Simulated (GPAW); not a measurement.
InRh, 2 atoms in the cell. The structure is cubic, space group Pm-3m (No. 221). The conventional cell has a = 3.196 Å, b = 3.196 Å, c = 3.196 Å, α = 90.00°, β = 90.00°, γ = 90.00°. In (site symmetry m-3m) is surrounded by 8 Rh at 2.77 Å. Rh (site symmetry m-3m) has 8 In at 2.77 Å as nearest neighbours. 

```yaml
Program: GPAW 26.7.0
Task: single point
Functional: LDA
Potentials_or_basis: the program's PAW data sets (release 1.2.1) made for this functional
Cutoff: 600 eV
Basis: pw
k_mesh: 8 × 8 × 8
Occupations: gaussian, width 0.1 eV
Spin: no spin polarisation
Maxiter: 150
```

Potentials or basis: the program's PAW data sets (release 1.2.1) made for this functional, pw.

Run with:

```console
$ OMP_NUM_THREADS=1 python run.py
```

Hardware: 1 thread of Intel(R) Xeon(R) Platinum 8488C (Sapphire Rapids), on a shared host.

Q: How long does it take, and how much memory?

A: Run time: 13 s on 1 thread of Intel(R) Xeon(R) Platinum 8488C (Sapphire Rapids), on a shared host, peak memory 0.16 GiB. Counts: scf iterations 10, plane waves 1108, bands 25, k points 35.
